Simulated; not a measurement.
## Stability of a relaxed cell of Sc2Si2O7

Atoms and cell were relaxed at zero pressure (2.4 % in volume from the start). The relaxed cell:

```
Sc Si O
1.0
     3.27558    4.28847    0.00584
     3.27558   -4.28847    0.00584
     1.06708    0.00000   -4.61118
Sc Si O
2 2 7
Cartesian
  3.8091 -1.6270 -2.2998
  3.8091 1.6270 -2.2998
  1.5659 0.0000 -0.4283
  6.0524 0.0000 -4.1712
  0.0000 0.0000 0.0000
  3.4182 0.0000 -3.5924
  4.2001 0.0000 -1.0072
  1.8463 1.3520 -1.3278
  5.7720 1.3520 -3.2717
  5.7720 -1.3520 -3.2717
  1.8463 -1.3520 -1.3278
```

Space group C2/m (No. 12); conventional cell a = 6.551 Å, b = 8.577 Å, c = 4.733 Å, α = 90.00°, β = 102.93°, γ = 90.00°.

All energies were calculated with an electronic-structure code (PBE; 420 eV; 4×4×4 Γ-centred mesh; fermi-dirac occupations of width 0.016 eV). Spin: none; no U, no spin-orbit coupling.

Problem. What is its formation energy?

Solution. -3.152 eV an atom at 0 K against the elements' lowest computed crystals and the free molecules of gases, with no empirical correction.

Problem. Is it stable against splitting into other phases?

Solution. Against the table of rival phases, relaxed alike, its height over the hull falls in the band under 25 meV an atom.

The start was: a database entry at a slightly scaled volume.

Caveats: differences under 20 meV an atom lie within the error of meshes and cutoff; the relaxation keeps the start's symmetry, so a distorted cell may lie lower.

Time and hardware: the run behind this (11 atoms in its input) took 55 s of wall time on 2 threads of Arm Neoverse V1. The command was `dft run input.yaml --threads 2 --pin off --max-ram 3584MiB --backend cpu --events-out ev --progress --plain --runs-dir out`. The host was shared with other jobs. The program was a development build.
